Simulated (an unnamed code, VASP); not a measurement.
# One calculation of CaF2, two programs

```xyz
3
Lattice="0.0000 2.8405 2.9497 2.8405 0.0000 2.9497 2.8405 2.8405 0.0000" Properties=species:S:1:pos:R:3 pbc="T T T"
Ca    0.0000    0.0000    0.0000
F     1.4203    1.4203    1.4749
F     4.2607    4.2607    4.4246
```

Change from the starting cell: strain +0.040 along x and y, +0.080 along z, atoms carried along.

Alike in both runs: task single point; functional LDA; k mesh 8 × 8 × 8; occupations gaussian, width 0.05 eV; no spin polarisation.

```csv
,VASP,unnamed code
version,VASP 6.6.1,unnamed code
potentials or method,"VASP PAW LDA potentials, release 64 (Ca_sv, F)","scalar-relativistic, plane waves, PAW"
plane-wave cutoff (eV),520,420
valence electrons in the cell,24,24
```

```tsv
	VASP	unnamed code	unnamed code less VASP
gap on the k mesh at the Fermi level (eV)	5.97	5.99	+0.017
least direct gap on the mesh (eV)	6.19	6.21	+0.017
pressure (GPa)	-13.8	-13.9	-0.07
largest component of the traceless stress (GPa)	2.49	2.51	+0.023
```

A k mesh can miss the band edges.

Cost of the runs:

|  | VASP | unnamed code |
| --- | --- | --- |
| wall time | not given | 1.4 s |
| run on | 1 core | 1 thread |
| processor | Intel Xeon 6975P-C (Granite Rapids) | not recorded |
| launch command | `mpirun -np 1 vasp_std > vasp.out` | `dft run input.yaml --threads 1 --pin off --max-ram 1228MiB --backend cpu --events-out ev --progress --plain --runs-dir out` |

Each time is that of a single run on a shared host, so it is rough. A time includes anything else that the run computed. The unnamed code was a development build.
